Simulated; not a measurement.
The cell is PbI2 (started from an entry of an open crystallographic database); cell and atoms were relaxed with r2SCAN+rVV10. It is hexagonal, P6_3mc (No. 186); conventional cell a = 4.561 Å, c = 14.130 Å, 42.43 Å³ an atom. Pb has 6 I at 3.24 Å; I has 3 Pb at 3.24 Å.

```cif
data_structure
_symmetry_space_group_name_H-M 'P6_3mc'
_symmetry_Int_Tables_number 186
_cell_length_a 4.5614
_cell_length_b 4.5614
_cell_length_c 14.1297
_cell_angle_alpha 90.000
_cell_angle_beta 90.000
_cell_angle_gamma 120.000
_cell_volume 254.61
loop_
_atom_site_label
_atom_site_type_symbol
_atom_site_symmetry_multiplicity
_atom_site_Wyckoff_symbol
_atom_site_fract_x
_atom_site_fract_y
_atom_site_fract_z
_atom_site_occupancy
Pb1 Pb 2 b 0.33333 0.66667 0.00002 1
I1 I 2 b 0.33333 0.66667 0.36686 1
I2 I 2 a 0.00000 0.00000 0.63312 1
```

4 runs of the program on this cell differ in the functional (and in the settings that go with it). Levels are in eV from each run's valence top; v1 is the last filled band, c1 the first empty one.

Run A, mean stress -1.5 GPa (compression positive):
```
point     v2     v1    c1    c2
    Γ  -0.70   0.00  2.06  2.32
    M  -0.75  -0.67  2.70  3.13
    K  -0.29  -0.29  3.14  3.45
```

Run B, mean stress +0.9 GPa (compression positive):
```
point     v2     v1    c1    c2
    Γ  -0.86   0.00  3.12  3.35
    M  -0.91  -0.73  3.73  4.17
    K  -0.34  -0.34  4.18  4.50
```

Run C, mean stress +0.7 GPa (compression positive):
```
point     v2     v1    c1    c2
    Γ  -0.91   0.00  2.94  3.16
    M  -0.96  -0.74  3.55  3.97
    K  -0.34  -0.34  3.99  4.31
```

Run D, mean stress +0.7 GPa (compression positive):
```
point     v2     v1    c1    c2
    Γ  -0.81   0.00  2.64  2.83
    M  -0.86  -0.69  3.22  3.60
    K  -0.31  -0.31  3.64  3.93
```

Q: Match the runs to LDA, r2SCAN, HSE06, DDH-PBE0.

A: A is LDA, B is DDH-PBE0, C is HSE06, D is r2SCAN. In order of the gap: LDA 2.06, r2SCAN 2.64, HSE06 2.94, DDH-PBE0 3.12 eV.

No spin polarisation and no zero-point or thermal motion.

Spin-orbit coupling is left out; in compounds of Pb, Bi, Tl or Hg it can lower a gap by up to about 1 eV, split its edges or invert the bands.

The program warns that its thresholds are loose for a hybrid's stress.

Run times: 8 timed runs behind this (inputs of 6 atoms) needed 7.5 s to 2.6 min of wall time each (median 63 s), on 2 threads of AMD EPYC 7R13 (Zen 3), plus one NVIDIA H100 GPU for 2 of the runs. Of these: LDA single point, 7.5 s on 2 threads; r2SCAN single point, 18 s on 2 threads; PBE band structure, 23 s on 2 threads; r2SCAN+rVV10 relaxation, 1.7 min on 2 threads; HSE06 single point, 1.9 min on one NVIDIA H100 GPU, with 2 threads. Launch command of the longest: `dft run input.yaml --threads 2 --pin off --max-ram 20275MiB --backend cpu --events-out ev --progress --plain --runs-dir out`. The times give a sense of scale, and aren't a controlled comparison. The hosts were shared with other jobs. The program was a development build.
